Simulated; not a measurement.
# SiO2: a one-atom displacement scan, part 2 of 2

The task, for SiO2: map the energy as atom 3 (O) is pushed off its site.

DFT PBE, scalar-relativistic, plane waves, PAW. Earlier steps stand in the parts before.

**13. Changing settings: mp_grid.grid [3, 3, 3], occupations.method tetrahedron, width left out**

The input, input.yaml:

```yaml
crystal:
  lattice:
    - [-2.5133693064, 2.5133693064, 3.6893905427]
    - [2.5133693064, -2.5133693064, 3.6893905427]
    - [2.5133693064, 2.5133693064, -3.6893905427]
  atoms:
    - { symbol: Si, position: [0.0, 0.0, 0.0] }
    - { symbol: Si, position: [0.75, 0.25, 0.5] }
    - { symbol: O, position: [0.9578816006, 0.5212182443, 0.798287682] }
    - { symbol: O, position: [0.375, 0.2170112748, 0.3420112748] }
    - { symbol: O, position: [0.7829887252, 0.125, 0.1579887252] }
    - { symbol: O, position: [0.875, 0.0329887252, 0.6579887252] }
basis:
  ecutwfc: 420
kpoints:
  mp_grid: { grid: [3, 3, 3] }
hamiltonian:
  xc: pbe
scf:
  occupations: { method: tetrahedron }
output:
  forces: true
  eigenvalues: true
  stress: true
```

On the command line:

```console
> dft run input.yaml --threads 1 --pin off --max-ram 2560MiB --backend cpu --events-out ev --progress --plain --runs-dir out
```

Log:

```text
Warning: output.forces, output.stress, relax.cell or npt_langevin: where a Kohn–Sham band that disperses or a degenerate level is filled in part under the method tetrahedron, the forces or the stress that this run publishes need not agree with its energy (scf.occupations.method in the input reference, under Limitations); prefer a smearing scheme for the forces or the stress
Warning: RAYON_NUM_THREADS=1 ignored (pool sized by the plan → 1); use --threads N
band count auto-derived: 23 (N_el = 32.0; filled up to band 16; 22 by the electrons, moments and atoms)
Engine: dft, aarch64-unknown-linux-gnu
Pseudopotentials: kind: paw
Pseudopotential: Si, paw, valence charge 4, recommended cutoff 420 eV (normal), Si.paw
Pseudopotential: O, paw, valence charge 6, recommended cutoff 420 eV (normal), O.paw
Functional definition: PBE
  parameter kappa = 0.804
  parameter beta = 0.06672455060314922
  exchange = pbe_x(kappa = kappa, mu = beta*pi^2/3)
  correlation = pbe_c(beta = beta)
Crystal: 6 atoms, lattice volume = 93.224 Å³
Basis set: ecut = 420 eV, 1849 PW (Γ), exchange–correlation on 72×72×72 points (8 copies of the dense FFT grid, shifted against one another)
Bands: 23, of which v1, the nominal top of the filled ones, is band 16 counted from 1 (15 counted from 0)
Symmetry: 1 space group operations
Space group: P1 (ITA 1), of the structure as read, at distance tolerance 4.5e-5 Å
k-points: 14 of 27 (time reversal used)
Non-local potential: Si, projectors of the file, l = 0: 2, l = 1: 2, l = 2: 2
Non-local potential: O, projectors of the file, l = 0: 2, l = 1: 2, l = 2: 1
PAW form: soft (Blöchl's): semilocal exchange-correlation on the pseudo side does not see the compensation charge
PAW one-centre angular grid: Si, 110 points (default); XC on 64 Gauss nodes
PAW one-centre angular grid: O, 110 points (default); XC on 64 Gauss nodes
Initial density: superposition of atomic densities (neutral atoms: chi_scale 0, normalization atom), corrected by the library's trained network
Initial wavefunctions: pseudopotential atomic-orbital guess
Functional: x = pbe(κ = 0.804, μ = 0.2195149727645171), c = pbe(β = 0.06672455060314922)
SCF iter   1: F=—  HF=-3542.595940 eV  |F-HF|=—  |Δ(HF+E_count)|=         —  Δρ=2.70e-3  dr2=4.00e-3  ethr=1.77e-3  ⟨swp⟩=7.1  Hψ=1935  notcnv=0
preconditioner: auto → none  [insulator: Δε(μ)=4.681 eV  Ē_g=16.244 eV  n_scr=14 (ndim 8)  ℏωp=21.8 eV  f_vac=0.263  ε∞_Penn≈2.8]
SCF iter   2: F=—  HF=-3542.599350 eV  |F-HF|=—  |Δ(HF+E_count)|=   3.41e-3  Δρ=1.40e-3  dr2=9.08e-4  ethr=1.25e-5  ⟨swp⟩=3.1  Hψ=779  notcnv=0  defer=24
SCF iter   3: F=—  HF=-3542.599928 eV  |F-HF|=—  |Δ(HF+E_count)|=   5.78e-4  Δρ=7.29e-4  dr2=2.96e-4  ethr=2.84e-6  ⟨swp⟩=3.0  Hψ=647  notcnv=0  defer=24
SCF iter   4: F=—  HF=-3542.600081 eV  |F-HF|=—  |Δ(HF+E_count)|=   1.53e-4  Δρ=1.51e-4  dr2=1.26e-5  ethr=9.25e-7  ⟨swp⟩=3.0  Hψ=583  notcnv=0  defer=24
SCF iter   5: F=—  HF=-3542.600160 eV  |F-HF|=—  |Δ(HF+E_count)|=   7.89e-5  Δρ=6.11e-5  dr2=2.10e-6  ethr=3.93e-8  ⟨swp⟩=3.0  Hψ=596  notcnv=0  defer=24
SCF iter   6: F=—  HF=-3542.600161 eV  |F-HF|=—  |Δ(HF+E_count)|=   1.14e-6  Δρ=1.71e-5  dr2=1.48e-7  ethr=6.55e-9  ⟨swp⟩=2.6  Hψ=553  notcnv=0  defer=24
SCF iter   7: F=-3542.600161 eV  HF=-3542.600161 eV  |F-HF|=6.79e-9  |Δ(HF+E_count)|=   1.33e-7  Δρ=6.45e-6  dr2=1.73e-8  ethr=3.13e-10  ⟨swp⟩=7.0  Hψ=1273  notcnv=0
SCF 1 converged in 7 iterations: F = -3542.600161 eV  dr2 = 1.73e-8
SCF converged after 7 iterations
Stability not checked: this state was not tested for a lower state beside it, because cold or Methfessel-Paxton smearing, or corrected tetrahedra, fill the levels in a way that the test cannot read (fill_not_monotonic; see scf.lower_state_search)
Free energy (F): -3542.600161 eV
Harris-Foulkes:  -3542.600161 eV  (|F-HF|=6.79e-9)
Internal energy: -3542.600161 eV  (E = F + TS)
E sigma→0 (E₀):  -3542.600161 eV
Fermi energy:    0.809394 eV
--- Per-component energies (eV) ---
  E_band       = -196.296405
  E_kinetic    = 810.209144
  E_local      = -2442.876043  (includes V_loc(G=0)·N_el)
  E_nonlocal   = 246.847917
  E_hartree    = 909.800803
  E_xc         = -409.348696
  E_vxc        = -474.948894  (∫ρ·V_xc dr)
  E_paw        = -1664.306177  (= ΣΔE_a)
  E_vpaw       = -155.139995  (= ΣTr[D̂ρ^β])
  E_aug_tail   = 0.010380  (compensation charges beyond the density's cutoff)
  E_ewald      = -992.937489
  E_smearing   = -0.000000  (= −TS)
  E_closure    = 0.000000  (closes the sum)
  Σ components = -3542.600161   (vs F -3542.600161, Δ=0.00e0)
--- Forces (eV/Å), atoms counted from 1 ---
  atom   1  Si    -0.97196293    -0.16208646    -0.42615192
  atom   2  Si   -21.47903118   -12.63764255   -15.76801561
  atom   3  O     27.04589691    12.18491314    19.88466256
  atom   4  O     -0.61450264    -0.87172273    -1.03968761
  atom   5  O     -2.07835863    -0.26804105     0.19764687
  atom   6  O     -1.90221767     1.75452849    -2.84862296
  max |Σ_I F_I| component: 1.76e-4 eV/Å
--- Stress (GPa, compression-positive) ---
       31.674942      24.428925      23.581244
       24.428937      13.214864      17.442918
       23.581245      17.442911      18.264301
  P = ⅓ Tr σ = 21.0514 GPa (210.514 kbar)
--- Band table (eV; the first three rows and the last of 14) ---
  k-point 0: bands = ["-18.8411", "-16.9898", "-16.6399", "-16.3161", "-8.2000", "-5.1574", "-4.8875", "-3.8705", "-2.2433", "-1.5200", "-1.3654", "-1.2413", "-1.0039", "-0.1125", "0.3115", "0.8094", "5.4894", "8.3709", "9.4417", "10.6744", "10.7866", "12.2666", "12.8899"]
  k-point 1: bands = ["-18.5410", "-17.4076", "-16.6764", "-16.3307", "-7.4418", "-5.7641", "-4.6111", "-3.4489", "-2.4635", "-1.8979", "-1.6060", "-1.3934", "-0.9953", "-0.2036", "0.3002", "0.6973", "6.4164", "8.4409", "9.6954", "10.1633", "11.0537", "11.7422", "12.3358"]
  k-point 2: bands = ["-18.6624", "-17.2042", "-16.6617", "-16.3840", "-7.8206", "-5.0304", "-4.7096", "-3.9228", "-2.2325", "-1.9640", "-1.6135", "-1.2652", "-1.0672", "-0.1478", "0.2336", "0.5819", "6.5876", "8.7123", "9.4846", "10.2022", "10.5850", "11.2475", "12.8420"]
  k-point 13: bands = ["-18.4455", "-17.4406", "-16.7711", "-16.3707", "-7.0452", "-5.5364", "-4.7812", "-3.5738", "-2.5219", "-1.9714", "-1.6876", "-1.3463", "-0.9780", "-0.3381", "-0.0924", "0.4618", "7.1385", "9.0494", "9.3498", "10.3326", "10.6582", "11.9021", "12.7378"]
```

It took 2.8 s on 1 thread of Arm Neoverse V2, shared host; peak memory 0.28 GiB.

```csv
run,ending,energy change,pressure (GPa),gap (eV),force (eV/Å),cycles,time
step 12,converged,0,21.1,4.68,35.71,7,20 s
variant,converged,+0.3 meV/atom (σ→0),21.1,4.68,35.71,7,2.8 s
```

Changing the k-point mesh and smearing hardly moves the energy: +0.3 meV/atom. Cost: 2.8 s against 20 s.

**14. At x = 0.300 Å**

The input, input.yaml:

```yaml
crystal:
  lattice:
    - [-2.5133693064, 2.5133693064, 3.6893905427]
    - [2.5133693064, -2.5133693064, 3.6893905427]
    - [2.5133693064, 2.5133693064, -3.6893905427]
  atoms:
    - { symbol: Si, position: [0.0, 0.0, 0.0] }
    - { symbol: Si, position: [0.75, 0.25, 0.5] }
    - { symbol: O, position: [0.9730977243, 0.6941878372, 0.8711603366] }
    - { symbol: O, position: [0.375, 0.2170112748, 0.3420112748] }
    - { symbol: O, position: [0.7829887252, 0.125, 0.1579887252] }
    - { symbol: O, position: [0.875, 0.0329887252, 0.6579887252] }
basis:
  ecutwfc: 420
kpoints:
  mp_grid: { grid: [6, 6, 6] }
hamiltonian:
  xc: pbe
scf:
  occupations: { method: gaussian, width: 0.05 }
output:
  forces: true
  stress: true
  eigenvalues: true
```

On the command line:

```console
> dft run input.yaml --threads 1 --pin off --max-ram 2560MiB --backend cpu --events-out ev --progress --plain --runs-dir out
```

Log, shortened:

```text
Warning: RAYON_NUM_THREADS=1 ignored (pool sized by the plan → 1); use --threads N
[...]
[... 4 set-up lines as earlier in the session ...]
[...]
Crystal: 6 atoms, lattice volume = 93.224 Å³
Basis set: ecut = 420 eV, 1849 PW (Γ), exchange–correlation on 72×72×72 points (8 copies of the dense FFT grid, shifted against one another)
Bands: 22, of which v1, the nominal top of the filled ones, is band 16 counted from 1 (15 counted from 0)
[... 2 set-up lines as earlier in the session ...]
k-points: 112 of 216 (time reversal used)
[...]
SCF iter   1: F=—  HF=-3545.059155 eV  |F-HF|=—  |Δ(HF+E_count)|=         —  Δρ=1.69e-3  dr2=1.61e-3  ethr=1.77e-3  ⟨swp⟩=7.0  Hψ=15547  notcnv=0  defer=6
[...]
SCF iter   6: F=-3545.061607 eV  HF=-3545.061607 eV  |F-HF|=1.65e-8  |Δ(HF+E_count)|=   1.60e-7  Δρ=1.03e-5  dr2=4.95e-8  ethr=3.13e-10  ⟨swp⟩=7.7  Hψ=11893  notcnv=0
[...]
SCF converged after 6 iterations
Free energy (F): -3545.061607 eV
[...]
E sigma→0 (E₀):  -3545.061607 eV
Fermi energy:    3.375621 eV
[...]
--- Forces (eV/Å), atoms counted from 1 ---
  atom   1  Si    15.80836118    -5.34855353    11.52891808
  atom   2  Si     1.34956563    -0.15843410     1.00579756
  atom   3  O    -20.51399681     5.69982631   -15.05893543
  atom   4  O      0.82286652     0.94285582     1.25791975
  atom   5  O      1.73552007    -0.07512174    -0.15456285
  atom   6  O      0.79790573    -1.06062072     1.42107915
[...]
--- Stress (GPa, compression-positive) ---
       24.957656     -12.557666      17.650112
      -12.557690       4.781849      -9.571865
       17.650110      -9.571845      14.042889
  P = ⅓ Tr σ = 14.5941 GPa (145.941 kbar)
--- Band table (eV; the first three rows and the last of 112) ---
[... band rows left out ...]
[...]
```

It took 17 s on 1 thread of Arm Neoverse V2, shared host; peak memory 0.43 GiB.

**15. Point x = -0.150 Å**

Changes to input.yaml since step 14:

```diff
@@ -8,3 +8,3 @@
     - { symbol: Si, position: [0.75, 0.25, 0.5] }
-    - { symbol: O, position: [0.9730977243, 0.6941878372, 0.8711603366] }
+    - { symbol: O, position: [0.9639680501, 0.5904060814, 0.8274367439] }
     - { symbol: O, position: [0.375, 0.2170112748, 0.3420112748] }
```

On the command line:

```console
> dft run input.yaml --threads 1 --pin off --max-ram 2560MiB --backend cpu --events-out ev --progress --plain --runs-dir out
```

Log, shortened:

```text
[...]
SCF converged after 6 iterations
Free energy (F): -3547.658169 eV
[...]
E sigma→0 (E₀):  -3547.658169 eV
Fermi energy:    3.383193 eV
[...]
--- Forces (eV/Å), atoms counted from 1 ---
  atom   1  Si    -1.40397128     0.33859301    -0.96214057
  atom   2  Si    -3.34386670    -1.14509449    -2.46611184
  atom   3  O      6.36361911     0.67918536     4.65506586
  atom   4  O     -0.29734624    -0.38107242    -0.47838798
  atom   5  O     -0.80005883    -0.04374430     0.07031476
  atom   6  O     -0.51842380     0.55213050    -0.81879482
[...]
--- Stress (GPa, compression-positive) ---
        3.265106       4.895381       2.479103
        4.895378       0.611585       3.625914
        2.479106       3.625918       1.782972
  P = ⅓ Tr σ = 1.8866 GPa (18.866 kbar)
--- Band table (eV; the first three rows and the last of 112) ---
  k-point 0: bands = ["-18.5752", "-16.6211", "-16.5695", "-16.4632", "-8.5826", "-4.9958", "-4.8583", "-4.5856", "-1.9673", "-1.5128", "-1.0933", "-1.0667", "-1.0121", "-0.1498", "0.4338", "0.5930", "6.1734", "9.1806", "10.3115", "10.7881", "10.8914"]
[...]
```

It took 17 s on 1 thread of Arm Neoverse V2, shared host; peak memory 0.43 GiB.

**16. Point x = 0.525 Å**

Changes to input.yaml since step 15:

```diff
@@ -8,3 +8,3 @@
     - { symbol: Si, position: [0.75, 0.25, 0.5] }
-    - { symbol: O, position: [0.9639680501, 0.5904060814, 0.8274367439] }
+    - { symbol: O, position: [0.9776625614, 0.746078715, 0.893022133] }
     - { symbol: O, position: [0.375, 0.2170112748, 0.3420112748] }
```

On the command line:

```console
> dft run input.yaml --threads 1 --pin off --max-ram 2560MiB --backend cpu --events-out ev --progress --plain --runs-dir out
```

Log, shortened:

```text
[...]
SCF converged after 8 iterations
Free energy (F): -3533.469165 eV
[...]
E sigma→0 (E₀):  -3533.469165 eV
Fermi energy:    3.151597 eV
[...]
--- Forces (eV/Å), atoms counted from 1 ---
  atom   1  Si    61.70495211   -21.77666981    45.19453176
  atom   2  Si     0.60485974    -0.66118764     0.45930877
  atom   3  O    -67.96057093    22.78645822   -49.93640739
  atom   4  O      1.50913391     1.68159179     2.26276368
  atom   5  O      2.94486709    -0.24921180    -0.27767368
  atom   6  O      1.19678604    -1.78102199     2.29750513
[...]
--- Stress (GPa, compression-positive) ---
       89.808029     -35.510838      64.171469
      -35.510812      15.146819     -26.723422
       64.171455     -26.723439      49.969403
  P = ⅓ Tr σ = 51.6414 GPa (516.414 kbar)
--- Band table (eV; the first three rows and the last of 112) ---
  k-point 0: bands = ["-19.1377", "-17.0203", "-16.5183", "-16.3601", "-8.0609", "-5.3655", "-5.0934", "-3.8228", "-2.6026", "-2.0728", "-1.3178", "-1.1949", "-1.1268", "-0.0721", "0.2811", "0.7009", "5.6023", "8.4039", "9.4177", "10.3698", "10.8238"]
[...]
```

Run time: 21 s. Hardware: 1 thread of Arm Neoverse V2, shared host; peak memory 0.43 GiB.

**17. Results of the scan**

Collected from the runs (energy zero: the undisturbed cell):

```csv
x (Å),ΔE (meV/cell),force on the moved atoms (eV/Å),pressure (GPa),gap on the mesh (eV)
-0.600,11101.6,45.093,38.6,3.83
-0.450,5607.5,28.711,21.1,4.68
-0.300,2287.5,16.248,8.8,5.26
-0.150,551.3,7.366,1.9,5.58
0.000,0.0,0.000,0.0,5.73
0.150,642.9,-9.267,3.7,5.62
0.300,3147.9,-26.018,14.6,5.41
0.450,9284.3,-59.682,35.9,5.09
0.525,14740.3,-87.332,51.6,4.90
0.600,22648.4,-125.585,71.4,4.70
```

**18. Results**

What follows sums up all 2 parts.

| quantity | value |
| --- | --- |
| force constant along x, over ±0.150 Å | 55.44 eV/Å² |
| step 6, run with ecutwfc 33.1 Ry, xc_grid 2, occupations.method tetrahedron, width left out (against step 5) | -2.6 meV/atom |
| step 8, run with xc_grid 2 (against step 7) | 0.0 meV/atom |
| step 10, run with mp_grid.grid [9, 9, 9] (against step 9) | 0.0 meV/atom |
| step 13, run with mp_grid.grid [3, 3, 3], occupations.method tetrahedron, width left out (against step 12) | +0.3 meV/atom |

The restoring force grows by 55.44 eV/Å per Å near the site; for the mass of O against a rigid frame that is a vibration of about 971 cm⁻¹. The step of 0.15 Å is wide, so anharmonic terms mix in. No sampled point lies below the undisturbed cell. The well is lopsided: x = 0.600 Å costs 22648 meV against 11102 meV on the other side, and the dearer side brings atoms closer together. The gap on the mesh stays between 3.83 and 5.73 eV. Where forces pass 15 eV/Å atoms stand far too close, the PAW spheres overlap strongly and those numbers are rough.
